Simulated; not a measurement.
The calculation used DFT PBE, scalar-relativistic, plane waves, PAW. Settings: cutoff 420 eV, Γ-centred meshes spaced at most about 0.3 Å⁻¹, and about 0.25 Å⁻¹ or finer for metals (2π included), Gaussian smearing. No spin polarisation.

Temperature and zero-point effects are left out.

Question: Order these relaxed structures of ReB₂ by energy, lowest first, with the energy over the lowest of them.
1.

Space group P-62m (No. 189). a = 5.934 Å, b = 5.934 Å, c = 2.982 Å, α = 90.00°, β = 90.00°, γ = 120.00°
```csv
atom,site,symmetry,x,y,z
Re,2c,-6..,0.3333,0.6667,0.0000
Re,1b,-62m,0.0000,0.0000,0.5000
B,3f,m2m,0.2702,0.0000,0.0000
B,3g,m2m,0.3971,0.0000,0.5000
```

2.

Space group P6_3/mmc (No. 194). a = 2.910 Å, b = 2.910 Å, c = 7.497 Å, α = 90.00°, β = 90.00°, γ = 120.00°
```tsv
atom	site	symmetry	x	y	z
Re	2c	-6m2	0.3333	0.6667	0.2500
B	4f	3m.	0.3333	0.6667	0.5476
```

Answer: 2 (0 meV/atom), 1 (527 meV/atom). Counting B atoms around Re (those within 1.25 times the shortest such distance or 1.15 times the sum of covalent radii): cell 2 has Re 8; cell 1 has Re 9. Cell 2 holds B–B nets (shortest 1.83 Å); cell 1 holds B–B chains (shortest 1.67 Å). Origin: cell 1, invented; cell 2, reached from a cell as deposited in COD, among other starts.

Spin–orbit coupling, which can matter for Re, is left out. Cells relaxed within their symmetry can be saddle points. Some structure types and database cells were kept out of the candidates from the start, so a known form may be missing.
